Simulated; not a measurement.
Density of states of Ti5Al2C3 (R-3m, a = 3.046 Å, b = 3.046 Å, c = 48.217 Å, α = 90.00°, β = 90.00°, γ = 120.00°), in states per eV and primitive cell, averaged over bins of 0.4 eV. Theory: DFT PBEsol, scalar-relativistic, plane waves, PAW.

Plane waves to 420 eV, a k mesh through Γ of 12×12×12 on the computed 10-atom cell and Gaussian smearing (0.10 eV); no spin polarisation.

The cell is relaxed at this level. The states (both spins) are summed by tetrahedra on a 18×18×18 mesh at the self-consistent density. Energies are bin centres; the table starts no lower than −8 eV and ends at 6 eV, or lower where the solved bands end.

It is a metal at this level.

```csv
E − E_F (eV),total,Ti 3d,C 2p,Al 3p,Al 3s
-7.65,0.38,0.01,0.01,0.03,0.22
-7.25,0.84,0.04,0.02,0.15,0.44
-6.85,0.84,0.06,0.02,0.24,0.37
-6.45,0.84,0.07,0.02,0.28,0.33
-6.05,0.87,0.09,0.03,0.31,0.30
-5.65,1.00,0.15,0.07,0.33,0.29
-5.25,2.28,0.56,0.64,0.37,0.28
-4.85,2.70,0.74,0.98,0.28,0.19
-4.45,3.91,1.15,1.57,0.33,0.22
-4.05,4.59,1.25,1.93,0.43,0.29
-3.65,5.72,1.66,2.47,0.50,0.47
-3.25,5.61,2.02,2.42,0.32,0.41
-2.85,10.56,4.23,5.23,0.44,0.22
-2.45,11.69,5.19,5.37,0.35,0.42
-2.05,2.61,1.04,0.84,0.50,0.12
-1.65,3.52,1.44,0.97,0.80,0.17
-1.25,7.10,3.69,0.59,2.12,0.20
-0.85,8.03,4.76,0.32,2.29,0.14
-0.45,4.88,3.46,0.21,0.85,0.11
-0.05,3.35,2.68,0.12,0.33,0.07
0.35,3.19,2.71,0.08,0.22,0.04
0.75,4.44,3.83,0.16,0.26,0.01
1.15,4.44,3.88,0.19,0.20,0.01
1.55,6.48,5.54,0.32,0.30,0.04
1.95,10.24,8.45,0.58,0.48,0.22
2.35,6.68,5.60,0.30,0.38,0.19
2.75,10.47,9.00,0.51,0.51,0.15
3.15,13.01,11.13,0.67,0.67,0.13
3.55,7.83,5.97,0.50,0.81,0.19
3.95,7.32,4.49,1.17,0.71,0.46
4.35,5.45,3.01,1.01,0.54,0.33
4.75,7.90,4.15,1.46,0.67,0.59
5.15,8.27,4.09,1.72,0.64,0.35
5.55,7.49,3.17,1.25,0.77,0.22
```

The columns after the total are the main Löwdin projections on the occupied valence shells of the potentials; 4 others are left out. The rest of the total lies in those, in shells that are empty in the free atom, which aren't projected, and between the atoms.

Whether Ti5Al2C3 exists in this form wasn't checked.

Cost: 1 run of about 12 core-minutes, on Intel Xeon Processor @ 2.50GHz (Skylake/Cascade Lake) (shared hosts).